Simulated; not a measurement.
TiRh:

```xyz
2
Lattice="2.9880 0.0000 0.0000 0.0000 2.9880 0.0000 0.0000 0.0000 3.3500" Properties=species:S:1:pos:R:3 pbc="T T T"
Rh    0.0000    0.0000    0.0000
Ti    1.4940    1.4940    1.6750
```

Base run:

```yaml
Program: an electronic-structure code
Functional: r2SCAN
Potentials_or_basis: all-electron LAPW, scalar-relativistic
Cutoff: 264 eV
Density_cutoff: 1055 eV
Basis_error_allowed: 0.001 eV/atom
k_mesh: 9 × 9 × 8
Occupations: fermi-dirac, width 0.05 eV
Spin: no spin polarisation
```

Its results: pressure -3.0 GPa.

**Question.** The run is repeated on the same cell with these changes: functional from r2SCAN to LDA. What comes out?

**Answer.** Pressure -11.9 GPa.

Not every run made on this cell is shown here.

Of two timed runs behind this, the shorter took 17 s of wall time and the longer 25 s, on one thread of Intel Xeon 6975P-C (Granite Rapids) or Intel Xeon at 2.7 GHz. Shared hosts; development build.
